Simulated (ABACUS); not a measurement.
TlBiTe2, 4 atoms in the cell. Symmetry: R-3m, No. 166, trigonal system. The conventional cell has a = 4.527 Å, b = 4.527 Å, c = 23.118 Å, α = 90.00°, β = 90.00°, γ = 120.00°. Around Bi (site symmetry -3m) lie 6 Te at 3.25 Å. Around Tl (site symmetry -3m) lie 6 Te at 3.25 Å. Around Te (site symmetry 3m) lie 3 Bi at 3.25 Å and 3 Tl at 3.25 Å. 

- Program: ABACUS 3.10.1
- Task: band structure
- Functional: LDA
- Potentials or basis: PseudoDojo NC SR 0.4.1 LDA stringent
- Cutoff: 1401 eV
- Density cutoff: 5606 eV
- Basis: plane waves
- Occupations: fermi-dirac, width 0.05 eV
- Spin: no spin polarisation
- Radial cutoff of the potentials (pseudo_rcut): 7 bohr
- Threshold of the eigensolver: 1e-07 Ry
- Density: read from an earlier self-consistent run
- Path: G-L-B1, B-Z-G-X, Q-F-P1-Z, L-P
- Points for each segment of the path: 10
- SCF threshold on the density: 1e-08
- Max SCF steps: 100
- Eigensolver: dav
- Mixing: broyden
- Mixing share: 0.7
- Symmetry key: -1
- Bands: 62

Potentials or basis: PseudoDojo NC SR 0.4.1 LDA stringent, plane waves.

Launch:

```sh
$ OMP_NUM_THREADS=1 mpirun -np 4 abacus > log
```

Hardware: 4 MPI ranks on Intel(R) Xeon(R) Platinum 8375C CPU @ 2.90GHz (Ice Lake) (shared host).

Question: Estimate the wall time of this run.

Answer: It took 5.4 min on 4 MPI ranks on Intel(R) Xeon(R) Platinum 8375C CPU @ 2.90GHz (Ice Lake), on a shared host, peak memory 3.1 GiB a rank. Counts: scf iterations 1, k points 94, bands 62, ranks 4.
